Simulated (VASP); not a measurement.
NaHg2:

```
Hg Na
1.0
     5.02900    0.00000    0.00000
    -2.51450    4.35524    0.00000
     0.00000    0.00000    3.23040
Hg Na
2 1
Cartesian
  2.5145 1.4517 1.6152
  0.0000 2.9035 1.6152
  0.0000 0.0000 0.0000
```

* Program: VASP 6.6.1
* Task: single point
* Functional: PBE
* Potentials or basis: VASP PAW PBE potentials, release 64 (Hg, Na_pv)
* Cutoff: 520 eV
* k mesh: 6 × 6 × 8
* Occupations: fermi-dirac, width 0.05 eV
* Spin: no spin polarisation

On this cell: pressure 2.8 GPa; largest force under 0.003 eV/Å; band gap on the k mesh none (metal or under the smearing width).

The same run follows on a disturbed copy (atoms moved at random, drawn with an rms of 0.05 Å):

```
CELL_PARAMETERS angstrom
5.02900 0.00000 0.00000
-2.51450 4.35524 0.00000
0.00000 0.00000 3.23040
ATOMIC_POSITIONS crystal
Hg 0.68341 0.34568 0.52528
Hg 0.33739 0.66968 0.48480
Na 0.00156 0.01013 0.00597
```

Question: What changes?

Answer: The energy (extrapolated to zero smearing) moves by +2.6 meV/atom; pressure 2.9 GPa; largest force 0.274 eV/Å; band gap on the k mesh none (metal or under the smearing width).

Forces on the atoms (eV/Å):
```
Hg  -0.224 -0.159  0.011
Hg   0.151  0.179 -0.009
Na   0.073 -0.020 -0.002
```

Stress tensor (GPa, compression positive):
```
 3.72  0.39 -0.03
 0.39  2.98 -0.03
-0.03 -0.03  2.04
```

Run times: of two timed runs behind this (PBE single point; inputs of 3 atoms), the shorter took 23 s of wall time and the longer 82 s, on one MPI rank of Intel Xeon Platinum 8559C (Emerald Rapids). Launch command: `mpirun -np 1 vasp_std > vasp.out`. The hosts were shared, so the times are rough.
